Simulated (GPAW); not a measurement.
A run of GPAW 26.7.0 is set up as follows.

Contents of run.py:

```python
from ase import Atoms
from ase.eos import EquationOfState
from ase.io import Trajectory
from ase.units import GPa
from ase.parallel import parprint
from gpaw import GPAW, PW, setup_paths

setup_paths.insert(0, '.')

atoms = Atoms(['Pt', 'Mn'],
              cell=[[2.83, 0.0, 0.0],
                    [0.0, 2.83, 0.0],
                    [0.0, 0.0, 3.66]],
              scaled_positions=[[0.5, 0.5, 0.5],
                                [0.0, 0.0, 0.0]],
              pbc=True)
atoms.set_initial_magnetic_moments([0.0, 4.0])

traj = Trajectory('eos.traj', 'w')
volumes, energies = [], []
for x in [0.94, 0.96, 0.98, 1.0, 1.02, 1.04, 1.06]:
    a = atoms.copy()
    a.set_cell(atoms.cell * x**(1 / 3), scale_atoms=True)
    calc = GPAW(mode=PW(600),
                xc='PBEsol',
                kpts={'size': (9, 9, 7), 'gamma': True},
                occupations={'name': 'fermi-dirac', 'width': 0.05},
                nbands=29,
                convergence={'density': 1e-05, 'energy': 1e-05},
                maxiter=150,
                txt=f'eos-{x:.2f}.txt')
    a.calc = calc
    energies.append(a.get_potential_energy(force_consistent=True))
    volumes.append(a.get_volume())
    p = -a.get_stress()[:3].mean() / GPa
    calc.write(f'eos-{x:.2f}.gpw')
    traj.write(a)
    parprint(f'{x:.2f} {volumes[-1]:10.4f} A^3 {energies[-1]:14.6f} eV {p:9.3f} GPa', flush=True)

v0, e0, B = EquationOfState(volumes, energies, eos='birchmurnaghan').fit()
parprint(f'V0 = {v0:.4f} A^3, E0 = {e0:.6f} eV, B0 = {B / GPa:.2f} GPa')
```

Potentials or basis: PAW data sets generated in the run's folder for this functional, pw.

The run is started by

```sh
$ gpaw-setup -f PBEsol Mn Pt
$ OMP_NUM_THREADS=1 mpirun -n 4 gpaw python run.py
```

What does it give for the bulk modulus at fixed shape and positions?

172 GPa.

Predict the equilibrium volume.

14.33 Å³/atom.

What does it give for the pressure derivative of the bulk modulus?

4.9 (rough: it moves with the points fitted).

Energy against volume, from the lowest point:
| volume (Å³/atom) | energy (meV/atom) |
| --- | --- |
| 13.777 | 12.45 |
| 14.070 | 2.62 |
| 14.363 | 0.00 |
| 14.656 | 3.80 |
| 14.949 | 13.19 |
| 15.243 | 27.51 |
| 15.536 | 46.42 |

Caveat: the cell was scaled at fixed shape and fractional positions, which overstates the stiffness of a crystal with free parameters, most of all of layers and chains. The run has no spin-orbit coupling, so splittings on Pt are missing.

Run time: the PBEsol equation of state behind this (2 atoms in its input) took 2.2 min (wall time) on 4 MPI ranks of Arm Neoverse V2. The host was shared with other jobs, which can slow a run.
